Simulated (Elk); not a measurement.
An Elk run on Ta with settings drawn from a wide range, so not all are converged; totals and levels move with the basis, and no second program has checked them. Level of theory: Elk 11.2.3 with local patches, DFT, LDA (Perdew-Wang), all-electron APW+lo, Dirac cores, scalar-relativistic bands. Elk's input is in atomic units.

Command: `OMP_NUM_THREADS=1 elk` The run took about 71 s on 1 thread of a shared machine.

```
tasks
  0
  110
  115

xctype
  3

rgkmax
  9

gmaxvr
  12

lmaxapw
  8

lmaxo
  8

lmaxi
  2

nrmtscf
  1.5

nempty
  8

epspot
  1e-05

epsengy
  0.0001

maxscl
  60

swidth
  0.002

stype
  3

lradstp
  2

mixtype
  1

hmaxvr
  6

tforce
  .true.

sppath
  './'

avec
  -3.14113290140 3.14113290140 3.14113290140
  3.14113290140 -3.14113290140 3.14113290140
  3.14113290140 3.14113290140 -3.14113290140

atoms
  1
  'Ta.in'
  1
  0.000000000000 0.000000000000 0.000000000000   0.000 0.000 0.000

ngridk
  14 14 14
```

Muffin-tin radii in the species files: Ta 1.99 bohr.

The cell comes from COD entry 1541266, which wasn't checked; take it as a given geometry. The listed cell was then made from it by scaling, straining or moving an atom.

Spin–orbit coupling is left out, though it moves levels of the heavy atoms by tenths of an eV or more.

Question: What does the run give?

Answer: It converged; total energy -15616.9030 Ha, charge error 0.0001 e; sphere charges Ta 69.15 e; gap none; Ta core levels 1s 67217.4, 2s 11537.7, 2p1/2 11029.2, 2p3/2 9760.2, 3s 2638.0, 3p1/2 2411.6, 3p3/2 2138.5, 3d3/2 1755.3, 3d5/2 1695.8, 4s 532.4, 4p1/2 439.2, 4p3/2 376.1, 4d3/2 222.6, 4d5/2 211.0 eV below the Fermi level; 20 SCF iterations.
